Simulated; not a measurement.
The system is YN.

```xyz
2
Lattice="0.0000 2.6480 2.6480 2.6480 0.0000 2.6480 2.6480 2.6480 0.0000" Properties=species:S:1:pos:R:3 pbc="T T T"
Y     0.0000    0.0000    0.0000
N     1.3240    1.3240    1.3240
```

The cell comes from a database or a generator and needn't be the stable form of this composition.

Base run:

- Program: an electronic-structure code
- Functional: LDA
- Potentials or basis: all-electron LAPW, scalar-relativistic
- Cutoff: 274 eV
- Density cutoff: 1095 eV
- Basis error allowed: 0.001 eV/atom
- k mesh: 9 × 9 × 9
- Occupations: fermi-dirac, width 0.05 eV
- Spin: no spin polarisation

Its results: band gap on the k mesh 2.02 eV, indirect (least direct gap 2.22 eV); pressure -7.1 GPa.

Problem. The run is repeated on the same cell with these changes: functional from LDA to PBEsol. What comes out?

Solution. Band gap on the k mesh 2.00 eV, indirect (least direct gap 2.25 eV); pressure -4.4 GPa.

PBEsol binds less tightly than LDA, so the same cell stands under more pressure.

A k mesh can miss the band edges.

Not every run made on this cell is shown here.

Wall time of the runs with 2 atoms in the input: PBEsol band structure, 9.1 s; LDA band structure, 9.6 s. They ran on one thread of Intel Xeon 6975P-C (Granite Rapids). The times give a sense of scale, and aren't a controlled comparison. The hosts were shared, so the times are rough. The program was a development build.
